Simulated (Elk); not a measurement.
# Al (Fm-3m) in Elk: band structure with TB-mBJ

Aim: the band structure of Al with TB-mBJ.

Everything below comes from runs of Elk 11.2.3 (patched build). Logs are shortened: lines on timing, memory, paths and dates and some standing lists are left out, and cuts for length are marked.

### Step 1. The crystal as given

The structure is cubic, space group Fm-3m (No. 225). Conventional cell: a = 4.050 Å, b = 4.050 Å, c = 4.050 Å, α = 90.00°, β = 90.00°, γ = 90.00°. Al (site symmetry m-3m) is surrounded by 12 Al at 2.86 Å.

### Step 2. Band structure, TB-mBJ

elk.in reads:

```
tasks
  0
  21

xctype
  100 208 12

rgkmax
  8.0

gmaxvr
  14.0

lmaxapw
  9

lmaxo
  8

nrmtscf
  1.5

nempty
  8

epsengy
  1e-05

maxscl
  80

stype
  3

swidth
  0.001837466

metagga
  .true.

plot1d
  10 80
  0.0 0.0 0.0
  0.5 0.0 0.5
  0.5 0.25 0.75
  0.375 0.375 0.75
  0.0 0.0 0.0
  0.5 0.5 0.5
  0.625 0.25 0.625
  0.5 0.25 0.75
  0.5 0.5 0.5
  0.375 0.375 0.75

sppath
  './'

avec
  0.00000000000 3.82632690577 3.82632690577
  3.82632690577 0.00000000000 3.82632690577
  3.82632690577 3.82632690577 0.00000000000

atoms
  1
  'Al.in'
  1
  0.0000000000 0.0000000000 0.0000000000   0.000 0.000 0.000

ngridk
  11 11 11
```

Al.in reads:

```
 'Al'                                       : spsymb
 'aluminium'                                : spname
  -13.0000                                  : spzn
   49184.33496                              : spmass
  0.554700E-06    2.2000    55.3437    400    : rminsp, rmt, rmaxsp, nrmt
   6                                        : nstsp
   1   0   1   2.00000  T                   : nsp, lsp, ksp, occsp, spcore
   2   0   1   2.00000  T
   2   1   1   2.00000  F
   2   1   2   4.00000  F
   3   0   1   2.00000  F
   3   1   1   1.00000  F
   1                                        : apword
    0.1500   0  F                           : apwe0, apwdm, apwve
   0                                        : nlx
  4    : nlorb
   0   2                                    : lorbl, lorbord
    0.1500   0  F                           : lorbe0, lorbdm, lorbve
    0.1500   1  F
   1   2                                    : lorbl, lorbord
    0.1500   0  F                           : lorbe0, lorbdm, lorbve
    0.1500   1  F
   1   2                                    : lorbl, lorbord
    0.1500   0  F                           : lorbe0, lorbdm, lorbve
   -2.5562   0  T
   2   2
    0.3000   0  F
    0.3000   1  F
```

Potentials or basis: APW+lo.

Launch:

```console
> OMP_NUM_THREADS=4 elk
```

INFO.OUT:

```text
┌─────────────────────────┐
│ Elk code version 11.2.3 │
└─────────────────────────┘

All units are atomic (Hartree, Bohr, etc.)

┌─────────────────────────────────────────────────┐
│ Ground-state run starting from atomic densities │
└─────────────────────────────────────────────────┘

Lattice vectors :
   0.000000000       3.826326906       3.826326906
   3.826326906       0.000000000       3.826326906
   3.826326906       3.826326906       0.000000000

Reciprocal lattice vectors :
 -0.8210465888      0.8210465888      0.8210465888
  0.8210465888     -0.8210465888      0.8210465888
  0.8210465888      0.8210465888     -0.8210465888

Unit cell volume      :    112.0408024
Brillouin zone volume :    2.213927498

Muffin-tin inner radius fraction :   0.1000000000E-01

Nuclei treated as point charges

Species : 1 (Al)
 parameters loaded from : Al.in
 name : aluminium
 nuclear charge    :   -13.00000000
 electronic charge :    13.00000000
 atomic mass :    49184.33496
 muffin-tin radius :    2.200000000
 number of radial points in muffin-tin :   1197
 inner part over the whole radius :   0.9891773483E-02
 number on inner part of muffin-tin    :    785
 approximate nuclear radius :   0.5839653600E-04
 number of mesh points to nuclear radius :    257
 atomic positions (lattice), magnetic fields (Cartesian) :
  1 :   0.00000000  0.00000000  0.00000000    0.00000000  0.00000000  0.00000000

Total number of atoms per unit cell :    1
Total muffin-tin volume :    44.60223810
 ratio of muffin-tin to unit cell volume :   0.3980892419

Spin treatment :
 spin-unpolarised

Number of Bravais lattice symmetries :   48
Number of crystal symmetries         :   48
Crystal has inversion symmetry
Real symmetric eigensolver will be used

k-point grid :     11    11    11
k-point offset :    0.000000000       0.000000000       0.000000000
k-point set is reduced with full crystal symmetry group
Total number of k-points :       56

Muffin-tin radius times maximum |G+k| :    8.000000000
 using average radius
Maximum |G+k| for APW functions       :    3.636363636
Maximum (1/2)|G+k|²                   :    6.611570248
Maximum |G| for potential and density :    16.00000000
Constant for pseudocharge density :    9
 order of it for each species :   16
 order of it for pair densities of each species (exact exchange by exxq0 0: 18) :   13
Radial integration step length :    1

G-vector grid sizes :     28    28    28
Number of G-vectors :     7799

Maximum angular momentum used for
 APW functions            :    9
 outer part of muffin-tin :    8
 inner part of muffin-tin :    2

Total nuclear charge    :   -13.00000000
Total core charge       :    4.000000000
Total valence charge    :    9.000000000
Total excess charge     :    0.000000000
Total electronic charge :    13.00000000

Effective Wigner radius, rₛ :    1.271885696

Number of empty states         :      8
Total number of valence states :     13
Total number of core states    :      4

Third-order local-orbitals added for an l without core states : T
Total number of local-orbitals :     20

Using Libxc version 7.0.0
Exchange-correlation functional :    100   208    12
 mgga_x_tb09; lda_c_pw
 gradient requirement :    6
 meta-GGA
 potential-only functional

Smearing type :    3
[... 16 lines left out ...]

Energies :
 Fermi                       :    -0.56911033859352E-01
 sum of occupied eigenvalues :     -144.68141846575
 electron kinetic            :      254.00854851134
 core electron kinetic       :      183.00144889892
 Coulomb                     :     -477.53976008142
 Coulomb potential           :     -352.81727889398
 nuclear-nuclear             :     -50.625685521551
 electron-nuclear            :     -501.95805048783
 Madelung                    :     -301.13112063442
 xc potential                :     -45.872688083110
 exchange                    :      0.0000000000000
 correlation                 :      0.0000000000000
 electron entropic           :    -0.18932158294852E-03
 total energy                :     -223.53140089165

Density of states at Fermi energy :    17.19270425
 (states/Hartree/unit cell)

Estimated indirect band gap :   0.6375940674E-02
 from k-point 45 to k-point 55
Estimated direct band gap   :   0.1572816594E-01
 at k-point 50

Charges :
 core                        :    4.000000000
 valence                     :    9.000000000
 interstitial                :    1.425555611
 muffin-tins (core leakage)
  species : 1 (Al)
   atom 1                    :    11.57444439     (  0.2352295186E-03)
 total in muffin-tins        :    11.57444439
 total calculated charge     :    12.99976071
 total charge                :    13.00000000
 error                       :   0.2392875876E-03

Tran-Blaha '09 constant c :    1.004482151

┌─────────────────┐
│ Loop number : 2 │
└─────────────────┘

Energies :
 Fermi                       :    -0.53563389814715E-01
 sum of occupied eigenvalues :     -144.50769625445
 electron kinetic            :      248.03619990613
 core electron kinetic       :      180.06476732515
 Coulomb                     :     -477.39555628181
 Coulomb potential           :     -352.76138713982
 nuclear-nuclear             :     -50.625685521551
 electron-nuclear            :     -501.72823794325
 Madelung                    :     -301.01486271190
 xc potential                :     -39.782509020750
 exchange                    :      0.0000000000000
 correlation                 :      0.0000000000000
 electron entropic           :    -0.18473425337772E-03
 total energy                :     -229.35954110994

Density of states at Fermi energy :    16.66957968
 (states/Hartree/unit cell)

Estimated indirect band gap :   0.6835484059E-02
 from k-point 45 to k-point 55
Estimated direct band gap   :   0.1618075009E-01
 at k-point 50

Charges :
 core                        :    4.000000000
 valence                     :    9.000000000
 interstitial                :    1.430564398
 muffin-tins (core leakage)
  species : 1 (Al)
   atom 1                    :    11.56943560     (  0.2372889491E-03)
 total in muffin-tins        :    11.56943560
 total calculated charge     :    12.99975868
 total charge                :    13.00000000
 error                       :   0.2413199731E-03

Tran-Blaha '09 constant c :    1.002834126

RMS change in Kohn-Sham potential (target) :    32.64344156     (   1000000.000    )
Absolute change in total energy (target)   :    5.828140218     (  0.1000000000E-05)

[... 24 loops left out; their totals and residuals stand in TOTENERGY.OUT and RMSDVS.OUT ...]

┌──────────────────┐
│ Loop number : 27 │
└──────────────────┘

Energies :
 Fermi                       :     0.25015409599901
 sum of occupied eigenvalues :     -131.27052710045
 electron kinetic            :      242.69715158139
 core electron kinetic       :      180.40051327807
 Coulomb                     :     -466.89676091088
 Coulomb potential           :     -348.33491546808
 nuclear-nuclear             :     -50.625685521551
 electron-nuclear            :     -485.37385301736
 Madelung                    :     -292.72930317684
 xc potential                :     -25.632763213762
 exchange                    :      0.0000000000000
 correlation                 :      0.0000000000000
 electron entropic           :    -0.14832204664537E-03
 total energy                :     -224.19975765154

Density of states at Fermi energy :    15.08230495
 (states/Hartree/unit cell)

Estimated indirect band gap :   0.9050771145E-02
 from k-point 51 to k-point 33
Estimated direct band gap   :   0.4975431127E-01
 at k-point 56

Charges :
 core                        :    4.000000000
 valence                     :    9.000000000
 interstitial                :    1.769995210
 muffin-tins (core leakage)
  species : 1 (Al)
   atom 1                    :    11.23000479     (  0.4252456665E-03)
 total in muffin-tins        :    11.23000479
 total calculated charge     :    12.99957337
 total charge                :    13.00000000
 error                       :   0.4266273570E-03

Tran-Blaha '09 constant c :   0.8978597999

RMS change in Kohn-Sham potential (target) :   0.7457018329E-02 (   1000000.000    )
Absolute change in total energy (target)   :   0.9843989517E-06 (  0.1000000000E-05)

Convergence targets achieved

┌──────────────────┐
│ Loop number : 28 │
└──────────────────┘

Energies :
 Fermi                       :     0.25015392268688
 sum of occupied eigenvalues :     -131.27053045782
 electron kinetic            :      242.69715020494
 core electron kinetic       :      180.40051305558
 Coulomb                     :     -466.89676169874
 Coulomb potential           :     -348.33491632326
 nuclear-nuclear             :     -50.625685521551
 electron-nuclear            :     -485.37385372783
 Madelung                    :     -292.72930353711
 xc potential                :     -25.632764339496
 exchange                    :      0.0000000000000
 correlation                 :      0.0000000000000
 electron entropic           :    -0.14832204639064E-03
 total energy                :     -224.19975981585

Density of states at Fermi energy :    15.08230477
 (states/Hartree/unit cell)

Estimated indirect band gap :   0.9050770233E-02
 from k-point 51 to k-point 33
Estimated direct band gap   :   0.4975431033E-01
 at k-point 56

Charges :
 core                        :    4.000000000
 valence                     :    9.000000000
 interstitial                :    1.769995229
 muffin-tins (core leakage)
  species : 1 (Al)
   atom 1                    :    11.23000477     (  0.4252456546E-03)
 total in muffin-tins        :    11.23000477
 total calculated charge     :    12.99957337
 total charge                :    13.00000000
 error                       :   0.4266273444E-03

Tran-Blaha '09 constant c :   0.8978597897

┌──────────────────────────────┐
│ Self-consistent loop stopped │
└──────────────────────────────┘

Warning : core states of species 1 leak from the muffin-tin :   0.4252456546E-03

Wrote STATE.OUT
```

Wall time 17 s (4 threads of Intel Xeon Platinum 8259CL at 2.50GHz (Skylake/Cascade Lake), shared host); peak memory 0.12 GiB.

What came out:

| Property | Result |
| --- | --- |
| Band gap along the path | none (metal or under the smearing width) |
| Density of states at the Fermi level | 0.55 states/eV per cell |

Levels at the corners of the path, in eV from the Fermi level:
```
point  band 4  band 5  band 6  band 7  band 8
    Γ  -11.08   12.52   12.52   12.52   13.83
    X   -2.89   -1.64    5.25    5.54    5.54
    W   -0.83   -0.83    0.23    0.90   15.70
    K   -1.86   -1.33   -0.49    6.49    8.07
    Γ  -11.08   12.52   12.52   12.52   13.83
    L   -4.53   -4.42   11.20   11.20   11.41
    U   -1.86   -1.33   -0.49    6.49    8.07
    W   -0.83   -0.83    0.23    0.90   15.70
    L   -4.53   -4.42   11.20   11.20   11.41
    K   -1.86   -1.33   -0.49    6.49    8.07
```

Caveat: this is a model potential without an energy functional, so only levels have meaning; some core charge leaks from the spheres.
